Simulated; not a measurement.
TePd: the effect of functional

TePd:

```
Te Pd
1.0
     4.06734    0.00000    0.00000
    -2.03367    3.52242    0.00000
     0.00000    0.00000    5.55611
Te Pd
2 2
Direct
  0.66667 0.33333 0.75000
  0.33333 0.66667 0.25000
  0.00000 0.00000 0.50000
  0.00000 0.00000 0.00000
```

The cell isn't the ideal one: volume scaled by 0.94.

Alike in all runs:

```yaml
Program: an electronic-structure code
Task: single point
Potentials_or_basis: all-electron LAPW, scalar-relativistic
Basis_error_allowed: 0.002 eV/atom
k_mesh: 7 × 7 × 5
Occupations: fermi-dirac, width 0.05 eV
Spin: no spin polarisation
```

| functional | cutoff | pressure (GPa) |
| --- | --- | --- |
| LDA | 250 eV (chosen from the basis error) | 4.5 |
| PBEsol | 249 eV (chosen from the basis error) | ? |
| r2SCAN | 249 eV (chosen from the basis error) | 11.7 |

Question: What does the run with functional PBEsol give?

Answer: Pressure 7.5 GPa.

Wall-clock times with 4 atoms in the input: LDA single point, 14 s; PBEsol single point, 15 s; r2SCAN single point, 19 s. They ran on 2 threads of Arm Neoverse V1. The times give a sense of scale, and aren't a controlled comparison. The hosts were shared, and the program was a development build.
